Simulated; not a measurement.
BaSnS3 — 137Ba nuclear quadrupole resonance

Cell: a computed structure from the Materials Project (it need not be an observed phase), taken as it stands.

Space group Pnma (No. 62); a = 8.6085, b = 3.9602, c = 14.6978 Å.

| site | Wyckoff | site symmetry | x | y | z |
| --- | --- | --- | --- | --- | --- |
| Ba | 4c | .m. | 0.0765 | 0.7500 | 0.1739 |
| Sn | 4c | .m. | 0.1672 | 0.2500 | 0.4436 |
| S9 | 4c | .m. | 0.1633 | 0.2500 | 0.0023 |
| S11 | 4c | .m. | 0.5275 | 0.2500 | 0.9002 |
| S14 | 4c | .m. | 0.7874 | 0.2500 | 0.2079 |

One atom of each set is listed.

Computed with an electronic-structure code: DFT, PBE, plane waves and PAW, scalar-relativistic, 420 eV cutoff, Γ-centred 4×7×2 k-points, Fermi–Dirac smearing 0.02 eV.

137Ba: I = 3/2, Q = 236.0 mb (year-2017 value). Static lattice, zero field.

(1) Predict the zero-field 137Ba lines of each site.

(2) And for 135Ba (I = 3/2, Q = 153.0 mb) on Ba?

## Answers

(1) For I = 3/2 there is one line, ν = (|C_Q|/2)(1 + η²/3)^½.

| site | atoms | V_zz (10²¹ V/m²) | C_Q (MHz) | η | line frequencies (MHz) |
| --- | --- | --- | --- | --- | --- |
| Ba | 4 | -7.59 | -43.3 | 0.20 | 21.8 |

(2) C_Q scales with Q to -28.1 MHz, with lines at 14.1 MHz.

The largest force is 0.3 eV/Å, so the atoms aren't at the calculated equilibrium and relaxing them would move these values. Without spin–orbit coupling (the program notes it for Ba) the gradients can shift by some per cent, and by up to a factor of two, as the program warns.

Run time: the run behind this (20 atoms in its input) took 2.2 min (wall time) on one thread of Arm Neoverse V1. Launch command: `dft run input.yaml --threads 1 --pin off --max-ram 2560MiB --backend cpu --events-out ev --progress --plain --runs-dir out`. The host was shared, and the program was a development build.
